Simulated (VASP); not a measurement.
# Ge (Cmcm) in VASP: a series of runs, part 2 of 2

VASP 6.6.1. The steps go on from the part before.

## Step 4: Equation of state, PBEsol, 17.89 Å³/atom (volume scaled by 0.98)

The input, INCAR:

```
SYSTEM = Ge
PREC = Accurate
ENCUT = 520
EDIFF = 1E-7
ISMEAR = -1
SIGMA = 0.05
LREAL = .FALSE.
LASPH = .TRUE.
NELM = 100
ALGO = Normal
ISIF = 2
LWAVE = .FALSE.
LCHARG = .FALSE.
GGA = PS
NBANDS = 21
```

The input, KPOINTS:

```
Automatic mesh
0
G
  10 10 6
  0 0 0
```

The input, POSCAR:

```
Ge
1.0
    1.4780656917     -2.5772750611      0.0000000000
    1.4780656917      2.5772750611      0.0000000000
    0.0000000000      0.0000000000      4.6958660032
Ge
2
Direct
    0.3334466300      0.6665533700      0.2500000000
    0.6665533700      0.3334466300      0.7500000000
```

Started as:

```bash
$ cat potpaw_PBE.64/Ge_d/POTCAR > POTCAR
$ mpirun -np 1 vasp_std > vasp.out
```

Run time: 23 s. Hardware: 1 thread of Intel Xeon 6975P-C (Granite Rapids), shared host; peak memory 0.2 GiB.

It converged, with:

```yaml
Free_energy: -9.3359 eV
Pressure: 2.2 GPa
Band_gap_on_the_k_mesh: none (metal or under the smearing width)
```

Caveat: the PAW data sets were made with another functional, which shifts forces and pressure a little.

## Step 5: Equation of state, PBEsol, 18.62 Å³/atom (volume scaled by 1.02)

INCAR is that of step 4.

KPOINTS is that of step 4.

The input, POSCAR:

```
Ge
1.0
    1.4979078673     -2.6118734857      0.0000000000
    1.4979078673      2.6118734857      0.0000000000
    0.0000000000      0.0000000000      4.7589052838
Ge
2
Direct
    0.3334466300      0.6665533700      0.2500000000
    0.6665533700      0.3334466300      0.7500000000
```

Started as:

```bash
$ cat potpaw_PBE.64/Ge_d/POTCAR > POTCAR
$ mpirun -np 1 vasp_std > vasp.out
```

Wall time 23 s (1 thread of Intel Xeon 6975P-C (Granite Rapids), shared host); peak memory 0.2 GiB.

Results (log left out):

```yaml
Free_energy: -9.3417 eV
Pressure: -1.0 GPa
Band_gap_on_the_k_mesh: none (metal or under the smearing width)
```

Caveat: the PAW data sets were made with another functional, which shifts forces and pressure a little.

## Step 6: Equation of state, PBEsol, 18.98 Å³/atom (volume scaled by 1.04)

INCAR is that of step 5.

KPOINTS is that of step 5.

The input, POSCAR:

```
Ge
1.0
    1.5076348143     -2.6288341784      0.0000000000
    1.5076348143      2.6288341784      0.0000000000
    0.0000000000      0.0000000000      4.7898081321
Ge
2
Direct
    0.3334466300      0.6665533700      0.2500000000
    0.6665533700      0.3334466300      0.7500000000
```

Potentials or basis: VASP PAW PBE potentials, release 64 (Ge_d).

Started as:

```bash
$ cat potpaw_PBE.64/Ge_d/POTCAR > POTCAR
$ mpirun -np 1 vasp_std > vasp.out
```

Wall time 23 s (1 thread of Intel Xeon 6975P-C (Granite Rapids), shared host); peak memory 0.2 GiB.

Results (log left out):

```
Free energy            : -9.3344 eV
Pressure               : -2.3 GPa
Band gap on the k mesh : none (metal or under the smearing width)
```

Caveat: the PAW data sets were made with another functional, which shifts forces and pressure a little.

## Step 7: Equation of state, PBEsol, 19.35 Å³/atom (volume scaled by 1.06)

INCAR is that of step 6.

KPOINTS is that of step 6.

The input, POSCAR:

```
Ge
1.0
    1.5172378428     -2.6455787966      0.0000000000
    1.5172378428      2.6455787966      0.0000000000
    0.0000000000      0.0000000000      4.8203172867
Ge
2
Direct
    0.3334466300      0.6665533700      0.2500000000
    0.6665533700      0.3334466300      0.7500000000
```

Started as:

```bash
$ cat potpaw_PBE.64/Ge_d/POTCAR > POTCAR
$ mpirun -np 1 vasp_std > vasp.out
```

Wall time 23 s (1 thread of Intel Xeon 6975P-C (Granite Rapids), shared host); peak memory 0.2 GiB.

The run converged. Its results:

* Free energy: -9.3213 eV
* Pressure: -3.5 GPa
* Band gap on the k mesh: none (metal or under the smearing width)

Caveat: the PAW data sets were made with another functional, which shifts forces and pressure a little.

## Step 8: Equation of state, PBEsol

No new run: the results of the series are fitted here.

What came out:

| Quantity | Value |
| --- | --- |
| Equilibrium volume | 18.40 Å³/atom |
| Bulk modulus at fixed shape and positions | 77 GPa |
| Pressure derivative of the bulk modulus | 4.2 |

Energy against volume, from the lowest point:
```tsv
volume (Å³/atom)	energy (meV/atom)
17.158	22.23
17.523	10.51
17.888	3.25
18.253	0.00
18.618	0.36
18.984	3.98
19.349	10.53
```

Caveat: the cell was scaled at fixed shape and fractional positions, which overstates the stiffness of a crystal with free parameters, most of all of layers and chains; the PAW data sets were made with another functional, which shifts forces and pressure a little.

## Step 9: Equation of state, PBE, 17.16 Å³/atom (volume scaled by 0.94)

The input, INCAR:

```
SYSTEM = Ge
  PREC = Accurate
  ENCUT = 520
  EDIFF = 1E-7
  ISMEAR = -1
  SIGMA = 0.05
  LREAL = .FALSE.
  LASPH = .TRUE.
  NELM = 100
  ALGO = Normal
  ISIF = 2
  LWAVE = .FALSE.
  LCHARG = .FALSE.
  GGA = PE
  NBANDS = 21
```

KPOINTS is that of step 7.

The input, POSCAR:

```
Ge
1.0
    1.4576759744     -2.5417218984      0.0000000000
    1.4576759744      2.5417218984      0.0000000000
    0.0000000000      0.0000000000      4.6310871635
Ge
2
Direct
    0.3334466300      0.6665533700      0.2500000000
    0.6665533700      0.3334466300      0.7500000000
```

Potentials or basis: VASP PAW PBE potentials, release 64 (Ge_d).

Started as:

```bash
$ cat potpaw_PBE.64/Ge_d/POTCAR > POTCAR
$ mpirun -np 1 vasp_std > vasp.out
```

Wall time 55 s (1 thread of Intel Xeon Platinum 8488C (Sapphire Rapids), shared host); peak memory 0.19 GiB.

It converged, with:

| Quantity | Value |
| --- | --- |
| Free energy | -8.2666 eV |
| Pressure | 10.3 GPa |
| Band gap on the k mesh | none (metal or under the smearing width) |

## Step 10: Equation of state, PBE, 17.52 Å³/atom (volume scaled by 0.96)

The input, INCAR:

```
SYSTEM = Ge
  PREC = Accurate
  ENCUT = 520
  EDIFF = 1E-7
  ISMEAR = -1
  SIGMA = 0.05
  LREAL = .False.
  LASPH = .True.
  NELM = 80
  ALGO = Normal
  ISIF = 2
  LWAVE = .False.
  LCHARG = .False.
  GGA = PE
  NBANDS = 21
```

The input, KPOINTS:

```
regular mesh
0
Gamma
  10 10 6
  0 0 0
```

The input, POSCAR:

```
Ge
1.0
    1.4679416364     -2.5596219381      0.0000000000
    1.4679416364      2.5596219381      0.0000000000
    0.0000000000      0.0000000000      4.6637015279
Ge
2
Direct
    0.3334466300      0.6665533700      0.2500000000
    0.6665533700      0.3334466300      0.7500000000
```

Started as:

```bash
$ cat potpaw_PBE.64/Ge_d/POTCAR > POTCAR
$ mpirun -np 1 vasp_std > vasp.out
```

Run time: 57 s. Hardware: 1 thread of Intel Xeon Platinum 8488C (Sapphire Rapids), shared host; peak memory 0.19 GiB.

It converged, with:

| Item | Value |
| --- | --- |
| Free energy | -8.3088 eV |
| Pressure | 8.1 GPa |
| Band gap on the k mesh | none (metal or under the smearing width) |

## Step 11: Equation of state, PBE, 17.89 Å³/atom (volume scaled by 0.98)

The input, INCAR:

```
SYSTEM = Ge
PREC = Accurate ; ENCUT = 520
EDIFF = 1E-7 ; ISMEAR = -1
SIGMA = 0.05 ; LREAL = .FALSE.
LASPH = .TRUE. ; NELM = 100
ALGO = Normal ; ISIF = 2
LWAVE = .FALSE. ; LCHARG = .FALSE.
GGA = PE ; NBANDS = 21
```

The input, KPOINTS:

```
Automatic mesh
0
G
  10 10 6
  0 0 0
```

The input, POSCAR:

```
Ge
1.0
    1.4780656917     -2.5772750611      0.0000000000
    1.4780656917      2.5772750611      0.0000000000
    0.0000000000      0.0000000000      4.6958660032
Ge
2
Direct
    0.3334466300      0.6665533700      0.2500000000
    0.6665533700      0.3334466300      0.7500000000
```

Started as:

```bash
$ cat potpaw_PBE.64/Ge_d/POTCAR > POTCAR
$ mpirun -np 1 vasp_std > vasp.out
```

It took 62 s on 1 thread of Intel Xeon Platinum 8488C (Sapphire Rapids), shared host; peak memory 0.19 GiB.

The run converged. Its results:

* Free energy: -8.3415 eV
* Pressure: 6.1 GPa
* Band gap on the k mesh: none (metal or under the smearing width)

## Step 12: Equation of state, PBE, 18.62 Å³/atom (volume scaled by 1.02)

The input, INCAR:

```
SYSTEM = Ge
PREC     = Accurate       ! precision mode
ENCUT    = 520            ! plane-wave cutoff, eV
EDIFF    = 1E-7           ! SCF threshold, eV
ISMEAR   = -1             ! smearing method
SIGMA    = 0.05           ! smearing width, eV
LREAL    = .FALSE.        ! projectors in reciprocal space
LASPH    = .TRUE.         ! aspherical terms in the spheres
NELM     = 80             ! most SCF steps
ALGO     = Normal         ! electronic algorithm
ISIF     = 2              ! what is computed and relaxed
LWAVE    = .FALSE.        ! write WAVECAR
LCHARG   = .FALSE.        ! write CHGCAR
GGA      = PE             ! functional
NBANDS   = 21             ! bands
```

KPOINTS is that of step 11.

The input, POSCAR:

```
Ge
1.0
    1.4979078673     -2.6118734857      0.0000000000
    1.4979078673      2.6118734857      0.0000000000
    0.0000000000      0.0000000000      4.7589052838
Ge
2
Direct
    0.3334466300      0.6665533700      0.2500000000
    0.6665533700      0.3334466300      0.7500000000
```

Potentials or basis: VASP PAW PBE potentials, release 64 (Ge_d).

Started as:

```bash
$ cat potpaw_PBE.64/Ge_d/POTCAR > POTCAR
$ mpirun -np 1 vasp_std > vasp.out
```

It took 71 s on 1 thread of Intel Xeon Platinum 8488C (Sapphire Rapids), shared host; peak memory 0.2 GiB.

Results (log left out):

* Free energy: -8.3820 eV
* Pressure: 2.7 GPa
* Band gap on the k mesh: none (metal or under the smearing width)

## Step 13: Equation of state, PBE, 18.98 Å³/atom (volume scaled by 1.04)

The input, INCAR:

```
ALGO = Normal
EDIFF = 1E-7
ENCUT = 520
GGA = PE
ISIF = 2
ISMEAR = -1
LASPH = True
LCHARG = False
LREAL = False
LWAVE = False
NBANDS = 21
NELM = 60
PREC = Accurate
SIGMA = 0.05
```

The input, KPOINTS:

```
k-points
0
Gamma
  10 10 6
```

The input, POSCAR:

```
Ge
1.0
    1.5076348143     -2.6288341784      0.0000000000
    1.5076348143      2.6288341784      0.0000000000
    0.0000000000      0.0000000000      4.7898081321
Ge
2
Direct
    0.3334466300      0.6665533700      0.2500000000
    0.6665533700      0.3334466300      0.7500000000
```

Started as:

```bash
$ cat potpaw_PBE.64/Ge_d/POTCAR > POTCAR
$ mpirun -np 1 vasp_std > vasp.out
```

Wall time 62 s (1 thread of Intel Xeon Platinum 8488C (Sapphire Rapids), shared host); peak memory 0.2 GiB.

Results (log left out):

```
Free energy            : -8.3913 eV
Pressure               : 1.3 GPa
Band gap on the k mesh : none (metal or under the smearing width)
```

## Step 14: Equation of state, PBE, 19.35 Å³/atom (volume scaled by 1.06)

The input, INCAR:

```
SYSTEM = Ge
PREC = Accurate
ENCUT = 520
EDIFF = 1E-7
ISMEAR = -1
SIGMA = 0.05
LREAL = .FALSE.
LASPH = .TRUE.
NELM = 100
ALGO = Normal
ISIF = 2
LWAVE = .FALSE.
LCHARG = .FALSE.
GGA = PE
NBANDS = 21
```

The input, KPOINTS:

```
Automatic mesh
0
G
  10 10 6
  0 0 0
```

The input, POSCAR:

```
Ge
1.0
    1.5172378428     -2.6455787966      0.0000000000
    1.5172378428      2.6455787966      0.0000000000
    0.0000000000      0.0000000000      4.8203172867
Ge
2
Direct
    0.3334466300      0.6665533700      0.2500000000
    0.6665533700      0.3334466300      0.7500000000
```

Started as:

```bash
$ cat potpaw_PBE.64/Ge_d/POTCAR > POTCAR
$ mpirun -np 1 vasp_std > vasp.out
```

It took 58 s on 1 thread of Intel Xeon Platinum 8488C (Sapphire Rapids), shared host; peak memory 0.2 GiB.

Results (log left out):

```yaml
Free_energy: -8.3943 eV
Pressure: -0.1 GPa
Band_gap_on_the_k_mesh: none (metal or under the smearing width)
```

## Step 15: Equation of state, PBE

Potentials or basis: VASP PAW PBE potentials, release 64 (Ge_d).

This step only gathers the single runs of the series.

What came out:

```
Equilibrium volume                        : 19.35 Å³/atom (rough: see the caveat)
Bulk modulus at fixed shape and positions : 67 GPa (rough)
```

Energy against volume, from the lowest point:
```
volume (Å³/atom)  energy (meV/atom)
          17.158              63.82
          17.523              42.72
          17.888              26.37
          18.253              14.32
          18.618               6.15
          18.984               1.48
          19.349               0.00
```

Caveat: the minimum lies near or beyond the end of the volumes run; the cell was scaled at fixed shape and fractional positions, which overstates the stiffness of a crystal with free parameters, most of all of layers and chains.
